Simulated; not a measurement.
Input and command of a calculation (plane waves; scalar-relativistic PAW potentials unless the input names others):

```yaml
crystal:
  lattice:
    - [0.0, 2.4752708578, 2.4752708578]
    - [2.4752708578, 0.0, 2.4752708578]
    - [2.4752708578, 2.4752708578, 0.0]
  atoms:
    - { symbol: Zr, position: [0.0, 0.0, 0.0] }
    - { symbol: O, position: [0.25, 0.25, 0.25] }
    - { symbol: O, position: [0.75, 0.75, 0.75] }
basis:
  ecutwfc: 420
kpoints:
  mp_grid: { grid: [1, 1, 1] }
hamiltonian:
  xc: pbesol
scf:
  occupations: { method: fixed }
  max_iter: 80
output:
  forces: true
  eigenvalues: true
  stress: true
```

```bash
dft run input.yaml --threads 1 --pin off --max-ram 3072MiB --backend cpu --events-out ev --progress --plain --runs-dir out
```

Abridged log:
```
Pseudopotentials: kind: paw
Pseudopotential: Zr, paw, valence charge 12, recommended cutoff 420 eV (normal)
Pseudopotential: O, paw, valence charge 6, recommended cutoff 420 eV (normal)
Functional definition: PBEsol
Crystal: 3 atoms, lattice volume = 30.332 Å³
Basis set: ecut = 420 eV, 609 PW (Γ), exchange–correlation on 48×48×48 points (8 copies of the dense FFT grid, shifted against one another)
Bands: 16, of which v1, the nominal top of the filled ones, is band 12 counted from 1 (11 counted from 0)
Symmetry: 48 space group operations
Space group: Fm-3m (ITA 225), of the structure as read, at distance tolerance 3.1e-5 Å
k-points: 1
Initial density: superposition of atomic densities (neutral atoms: chi_scale 0, normalization atom), corrected by the library's trained network
Initial wavefunctions: pseudopotential atomic-orbital guess
Functional: x = pbesol(κ = 0.804, μ = 0.12345679), c = pbesol(β = 0.046)
SCF iter   1: F=—  HF=-5257.301660 eV  |F-HF|=—  |Δ(HF+E_count)|=         —  Δρ=3.17e-2  dr2=2.29e-1  ethr=1.77e-3  ⟨swp⟩=3.0  Hψ=67  notcnv=0  defer=2
SCF iter   2: F=—  HF=-5257.287522 eV  |F-HF|=—  |Δ(HF+E_count)|=   1.41e-2  Δρ=1.74e-2  dr2=5.11e-2  ethr=9.53e-4  ⟨swp⟩=3.0  Hψ=37  notcnv=0  defer=2
SCF iter   3: F=—  HF=-5257.293356 eV  |F-HF|=—  |Δ(HF+E_count)|=   5.83e-3  Δρ=6.58e-3  dr2=1.04e-2  ethr=2.13e-4  ⟨swp⟩=2.0  Hψ=23  notcnv=0  defer=2
SCF iter   4: F=—  HF=-5257.297094 eV  |F-HF|=—  |Δ(HF+E_count)|=   3.74e-3  Δρ=6.49e-4  dr2=6.94e-5  ethr=4.33e-5  ⟨swp⟩=2.0  Hψ=26  notcnv=0  defer=2
SCF iter   5: F=—  HF=-5257.297202 eV  |F-HF|=—  |Δ(HF+E_count)|=   1.08e-4  Δρ=1.94e-4  dr2=4.88e-6  ethr=2.89e-7  ⟨swp⟩=2.0  Hψ=29  notcnv=0  defer=2
SCF iter   6: F=—  HF=-5257.297204 eV  |F-HF|=—  |Δ(HF+E_count)|=   1.96e-6  Δρ=2.94e-5  dr2=1.53e-7  ethr=2.03e-8  ⟨swp⟩=2.0  Hψ=28  notcnv=0  defer=2
SCF iter   7: F=-5257.297204 eV  HF=-5257.297204 eV  |F-HF|=3.58e-9  |Δ(HF+E_count)|=   6.44e-8  Δρ=5.69e-6  dr2=6.04e-9  ethr=4.17e-10  ⟨swp⟩=7.0  Hψ=84  notcnv=0
SCF 1 converged in 7 iterations: F = -5257.297204 eV  dr2 = 6.04e-9
SCF converged after 7 iterations
Free energy (F): -5257.297204 eV
Harris-Foulkes:  -5257.297204 eV  (|F-HF|=3.58e-9)
Internal energy: -5257.297204 eV  (E = F + TS)
E sigma→0 (E₀):  -5257.297204 eV
Fermi energy:    13.389813 eV
--- Forces (eV/Å), atoms counted from 1 ---
  atom   1  Zr     0.00000000     0.00000000     0.00000000
  atom   2  O      0.00000000     0.00000000     0.00000000
  atom   3  O      0.00000000     0.00000000     0.00000000
--- Stress (GPa, compression-positive) ---
      -19.369572       0.000000       0.000000
        0.000000     -19.369572       0.000000
        0.000000       0.000000     -19.369572
  P = ⅓ Tr σ = -19.3696 GPa (-193.696 kbar)
```

**Question.** Find the fault.

**Answer.** The fault is one k-point for a small cell (kpoints.mp_grid.grid: [8, 8, 8] → [1, 1, 1], the first being the value of the sound run). Setting it back cures it. The run converged all the same, with an energy at zero smearing 598 meV/atom below the reference's, pressure -19.37 GPa, largest force 0.000 eV/Å, gap on the mesh 3.59 eV, so convergence alone doesn't show that an input is right. A reference run on usual settings, whose relaxation ended at this geometry, converged, and the end of its own relaxation has pressure 19.99 GPa, largest force 0.000 eV/Å, gap on the mesh 3.50 eV (its cell was held, or driven to that pressure on purpose).

Time: 0.36 s on 1 thread of Intel(R) Xeon(R) 6975P-C (Granite Rapids), with other jobs on the host, peak memory 0.28 GiB.